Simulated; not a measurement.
Cu:

```
CELL_PARAMETERS angstrom
2.53076 0.00000 0.00000
-1.26538 2.19171 0.00000
0.00000 0.00000 8.26182
ATOMIC_POSITIONS crystal
Cu 0.66667 0.33333 0.75000
Cu 0.00000 0.00000 0.50000
Cu 0.33333 0.66667 0.25000
Cu 0.00000 0.00000 0.00000
```

This isn't the form of Cu at room conditions, which is fcc.

Base run:

* Program: an electronic-structure code
* Functional: r2SCAN
* Potentials or basis: all-electron LAPW, scalar-relativistic
* Cutoff: 279 eV
* Density cutoff: 1117 eV
* Basis error allowed: 0.002 eV/atom
* k mesh: 12 × 12 × 4
* Occupations: fermi-dirac, width 0.05 eV
* Spin: no spin polarisation

Its results: pressure -0.2 GPa.

Question: The run is repeated on the same cell with these changes: functional from r2SCAN to PBEsol. What comes out?

Answer: Pressure -1.9 GPa.

Not every run made on this cell is shown here.

Wall times with 4 atoms in the input: PBEsol band structure, 28 s; r2SCAN band structure, 32 s. They ran on 2 threads of Arm Neoverse V2. The times give a sense of scale, and aren't a controlled comparison. The hosts were shared, and the program was a development build.
